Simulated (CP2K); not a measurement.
CuPt:

```
Pt Cu
1.0
     4.52657    0.00000    0.00000
     3.70659    2.59828    0.00000
     3.70659    1.16975    2.32007
Pt Cu
1 1
Direct
  0.50000 0.50000 0.50000
  0.00000 0.00000 0.00000
```

The cell comes from a database or a generator and needn't be the stable form of this composition.

* Program: CP2K 2026.2
* Task: single point
* Functional: PBEsol
* Potentials or basis: POTENTIAL_UZH Pt GTH-PBE-q18, Cu GTH-PBE-q11; TZVP-MOLOPT-PBE-GTH basis
* Density cutoff: 6123 eV
* k mesh: 11 × 11 × 11
* Occupations: fermi-dirac, width 0.05 eV
* Spin: no spin polarisation

On this cell: pressure -2.7 GPa; largest force under 0.003 eV/Å; band gap on the k mesh none (metal or under the smearing width).

The same run follows on a disturbed copy (atoms moved at random, drawn with an rms of 0.05 Å):

```
Pt Cu
1.0
     4.52657    0.00000    0.00000
     3.70659    2.59828    0.00000
     3.70659    1.16975    2.32007
Pt Cu
1 1
Direct
  0.50287 0.50280 0.48886
  0.99536 0.98498 0.01210
```

What changes?

The energy (extrapolated to zero smearing) moves by +1.2 meV/atom; pressure -2.6 GPa; largest force 0.170 eV/Å; band gap on the k mesh none (metal or under the smearing width).

Forces on the atoms (eV/Å):
```
Pt  -0.104 -0.068  0.117
Cu   0.078  0.060 -0.122
```

Stress tensor (GPa, compression positive):
```
-1.86  0.30  0.05
 0.30 -2.87  0.02
 0.05  0.02 -2.92
```

The forces don't sum to zero, so they hold noise of the program's grid.

Caveats: the potentials were made for another functional, which shifts forces and pressure; the basis of atomic orbitals isn't converged, which shifts pressures, moduli and gaps.

Of two timed runs behind this (PBEsol single point; inputs of 2 atoms), the shorter needed 4.5 min of wall time and the longer 6.4 min, on one thread of Arm Neoverse V2. Launch command: `OMP_NUM_THREADS=1 cp2k.psmp -i cupt_scf.inp -o cupt_scf.out`. The hosts were shared, so the times are rough.
